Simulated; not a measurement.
Crystal: AlFe3.

```
Fe Al
1.0
     0.00000    2.88714    2.88714
     2.88714    0.00000    2.88714
     2.88714    2.88714    0.00000
Fe Al
3 1
Cartesian
  4.3307 4.3307 4.3307
  1.4436 1.4436 1.4436
  2.8871 2.8871 2.8871
  0.0000 0.0000 0.0000
```

The cell comes from a database or a generator and needn't be the stable form of this composition.

Below is the output of the program for this cell. Logs are shortened: lines on timing, memory, paths and dates and some standing lists are left out, and cuts for length are marked.

```text
Warning: RAYON_NUM_THREADS=2 ignored (pool sized by the plan → 2); use --threads N
Engine: dft, x86_64-unknown-linux-gnu
Pseudopotentials: kind: paw
Pseudopotential: Fe, paw, valence charge 16, recommended cutoff 420 eV (normal), Fe.paw
Pseudopotential: Al, paw, valence charge 3, recommended cutoff 420 eV (normal), Al.paw
Functional definition: PBE
  parameter kappa = 0.804
  parameter beta = 0.06672455060314922
  exchange = pbe_x(kappa = kappa, mu = beta*pi^2/3)
  correlation = pbe_c(beta = beta)
Crystal: 4 atoms, lattice volume = 48.132 Å³
Basis set: ecut = 420 eV, 941 PW (Γ), exchange–correlation on 60×60×60 points (8 copies of the dense FFT grid, shifted against one another)
Bands: 62, of which v1, the nominal top of the filled ones, is band 51 counted from 1 (50 counted from 0)
Symmetry: 24 space group operations
[... 64 lines left out ...]
  E_nonlocal   = 666.939080
  E_hartree    = 3187.849114
  E_xc         = -394.198516
  E_vxc        = -485.369115  (∫ρ·V_xc dr)
  E_paw        = -4567.689622  (= ΣΔE_a)
  E_vpaw       = -902.421406  (= ΣTr[D̂ρ^β])
  E_aug_tail   = 0.002547  (compensation charges beyond the density's cutoff)
  E_ewald      = -6483.947300
  E_smearing   = -0.026603  (= −TS)
  E_closure    = -0.000000  (closes the sum)
  Σ components = -13979.725837   (vs F -13979.725837, Δ=0.00e0)
--- Forces (eV/Å), atoms counted from 1 ---
  atom   1  Fe    -0.00000000     0.00000000     0.00000000
  atom   2  Fe     0.00000000    -0.00000000    -0.00000000
  atom   3  Fe    -0.00000000    -0.00000000    -0.00000000
  atom   4  Al    -0.00000000    -0.00000000    -0.00000000
  max |Σ_I F_I| component: 9.25e-18 eV/Å
--- Stress (GPa, compression-positive) ---
       -2.305533       0.000000       0.000000
        0.000000      -2.305533      -0.000000
        0.000000      -0.000000      -2.305533
  P = ⅓ Tr σ = -2.3055 GPa (-23.055 kbar)
--- Band table (eV; the first three rows and the last of 22) ---
  k-point 0: bands = ["-72.4090", "-72.0500", "-72.0419", "-69.7155", "-69.6909", "-69.5474", "-38.4700", "-38.4700", "-38.4700", "-38.1306", "-38.1306", "-38.1306", "-38.0672", "-38.0672", "-38.0672", "-35.8445", "-35.8445", "-35.8445", "-35.8389", "-35.8389", "-35.8389", "-35.6178", "-35.6178", "-35.6178", "6.2062", "6.2169", "11.6775", "11.6775", "12.1213", "12.1213", "12.1213", "12.9991", "12.9991", "12.9991", "13.2467", "13.2467", "13.2467", "13.3482", "13.3482", "14.5548", "14.5548", "14.5548", "14.6059", "14.6059", "14.7716", "14.7716", "14.7716", "15.1014", "15.1014", "16.6674", "16.6674", "16.6674", "17.3397", "17.3397", "17.4462", "17.4462", "21.2590", "21.2591", "21.2591", "21.5094", "21.5094", "21.5094"]
  k-point 1: bands = ["-72.4082", "-72.0499", "-72.0427", "-69.7126", "-69.6918", "-69.5493", "-38.4724", "-38.4724", "-38.4702", "-38.1260", "-38.1260", "-38.1208", "-38.0776", "-38.0695", "-38.0695", "-35.8671", "-35.8597", "-35.8597", "-35.8264", "-35.8264", "-35.8103", "-35.6246", "-35.6151", "-35.6151", "6.5986", "6.6094", "11.6608", "11.6608", "11.9269", "12.3572", "12.3572", "12.8671", "12.9459", "12.9785", "12.9785", "13.1146", "13.1146", "13.7170", "13.7170", "14.3625", "14.4554", "14.4962", "14.4962", "14.5216", "14.5216", "14.6254", "14.6254", "15.1444", "15.1444", "16.3276", "16.4270", "16.4270", "17.3381", "17.3381", "17.4029", "17.4029", "18.5838", "19.8371", "20.5154", "20.5154", "21.4267", "21.4267"]
  k-point 2: bands = ["-72.4066", "-72.0493", "-72.0449", "-69.7060", "-69.6943", "-69.5533", "-38.4771", "-38.4771", "-38.4691", "-38.1156", "-38.1156", "-38.1021", "-38.0988", "-38.0753", "-38.0753", "-35.8739", "-35.8739", "-35.8683", "-35.8176", "-35.8176", "-35.8036", "-35.6321", "-35.6098", "-35.6098", "7.7117", "7.7281", "11.1394", "11.5078", "11.7480", "11.7480", "12.6496", "12.6558", "12.6558", "13.0743", "13.0743", "13.1401", "13.1401", "14.0713", "14.0713", "14.1365", "14.1513", "14.1934", "14.1934", "14.5321", "14.5321", "14.6010", "14.6010", "15.0897", "15.0897", "15.9113", "15.9324", "15.9324", "16.2832", "17.1993", "17.1993", "17.3658", "17.3658", "17.9937", "20.1392", "20.1392", "21.1020", "21.1020"]
  k-point 21: bands = ["-72.4048", "-72.0490", "-72.0470", "-69.6987", "-69.6964", "-69.5584", "-38.4917", "-38.4811", "-38.4609", "-38.1390", "-38.0956", "-38.0913", "-38.0861", "-38.0821", "-38.0799", "-35.9205", "-35.8921", "-35.8487", "-35.8295", "-35.7841", "-35.7815", "-35.6439", "-35.6101", "-35.5987", "9.6539", "9.9585", "10.6632", "11.0013", "11.3215", "11.7407", "12.0326", "12.2648", "12.6911", "12.8259", "12.8878", "13.3235", "13.4920", "13.6791", "14.1557", "14.1735", "14.3090", "14.4431", "14.4823", "14.5404", "14.6400", "14.7906", "14.8098", "15.0524", "15.1006", "15.4362", "15.4414", "15.5642", "15.6746", "15.7673", "16.2198", "16.8197", "16.8835", "17.0858", "17.3615", "17.5756", "17.5777", "17.7242"]
```

Problem. What input gives this log?

Solution. Single point with PBE, non-collinear spin, random start. The files as run (others can give the same):

input.yaml
```yaml
crystal:
  lattice:
    - [0.0, 2.8871421494, 2.8871421494]
    - [2.8871421494, 0.0, 2.8871421494]
    - [2.8871421494, 2.8871421494, 0.0]
  atoms:
    - { symbol: Fe, position: [0.75, 0.75, 0.75], spin: 2.68, spin_axis: [-0.874, -0.912, 2.364] }
    - { symbol: Fe, position: [0.25, 0.25, 0.25], spin: 3.35, spin_axis: [-0.445, -2.202, 2.485] }
    - { symbol: Fe, position: [0.5, 0.5, 0.5], spin: 1.58, spin_axis: [1.236, 0.56, -0.81] }
    - { symbol: Al, position: [0.0, 0.0, 0.0] }
hamiltonian:
  xc: pbe
  pseudopotentials: { kind: paw }
magnetization:
  noncollinear: true
  spin_orbit: false
kpoints:
  mp_grid: { grid: [6, 6, 6] }
scf:
  occupations: { method: fermi_dirac, width: 0.05 }
output:
  forces: true
  stress: true
  eigenvalues: true
```

Potentials or basis: built-in PAW.
Command:
```sh
$ dft run input.yaml --threads 2 --pin off --max-ram 5632MiB --backend cpu --events-out ev --progress --plain --runs-dir out
```

Caveat: the starting moments weren't kept.

The PBE single point behind this (4 atoms in its input) took 35 s on 2 threads of Intel Xeon Platinum 8259CL (Skylake/Cascade Lake), with a peak memory of 0.5 GiB. The host was shared, and the program was a development build.
